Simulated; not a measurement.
Sensitivity of the gradients in BaGaBO3F2 to the input

Cell: an entry of the Crystallography Open Database (COD), atoms as given.

Space group P6_3/m (No. 176); a = 4.9070, c = 9.6200 Å, γ = 120.00°.

```
site  Wyckoff  site symmetry       x       y       z
  Ba       2b           -3..  0.0000  0.0000  0.0000
  Ga       2c           -6..  0.3333  0.6667  0.2500
   B       2d           -6..  0.6667  0.3333  0.2500
   O       6h            m..  0.3775  0.3114  0.2500
   F       4f            3..  0.3333  0.6667  0.0457
```

One atom of each set is listed.

Reference run. Level of theory: DFT, PBE, plane waves and PAW (field gradients read without the response of the frozen cores, which leaves them typically 4 to 6 % off), scalar-relativistic, 420 eV cutoff, Γ-centred 5×5×2 k-points, Fermi–Dirac smearing 0.02 eV.

Problem. The input is changed as follows: `basis.ecutwfc`: not typed → 80 eV; `scf.max_iter`: not typed → 80. What happens to V_zz (10²¹ V/m²) and η?

Solution. 

| site | V_zz reference | η reference | V_zz changed | η changed |
| --- | --- | --- | --- | --- |
| Ba | -0.61 | 0.00 | 8.04 | 0.00 |
| Ga | 5.32 | 0.00 | 42.9 | 0.00 |
| B | 2.48 | 0.00 | 0.66 | 0.00 |
| O | 7.38 | 0.04 | 4.85 | 0.26 |
| F | 6.38 | 0.00 | 0.93 | 0.00 |

The largest change of V_zz along a kept axis is on Ga, from 5.32 to 42.9. V_zz changes sign on Ba (same axis). On O the largest principal value lies along another axis in the second run, so the two V_zz can't be compared directly. At these positions the changed run has forces up to 17.1 eV/Å, so its atoms aren't at their own equilibrium. Its pressure is 11 GPa, against 4 GPa in the reference run. The gap closes in the changed run, so its gradients also hang on the k-mesh and the smearing. SCF iterations: 8 and 10. New warnings: cutoff below recommended. The changed input holds a cutoff far too low, so its numbers aren't properties of the crystal.

On the reference run: At this cell the principal stresses reach 5 GPa in size with PBE, which can matter for small gradients. The largest force is 0.5 eV/Å, so the atoms aren't at the calculated equilibrium and relaxing them would move these values. Without spin–orbit coupling (the program notes it for Ba) the gradients can shift by some per cent, and by up to a factor of two, as the program warns.

Of two timed runs behind this (inputs of 16 atoms), the shorter took 2.6 s of wall time and the longer 10 s, on one thread of Intel Xeon Platinum 8375C (Ice Lake). Launch command: `dft run input.yaml --threads 1 --pin off --max-ram 3072MiB --backend cpu --events-out ev --progress --plain --runs-dir out`. The hosts were shared, so the times are rough. The program was a development build.
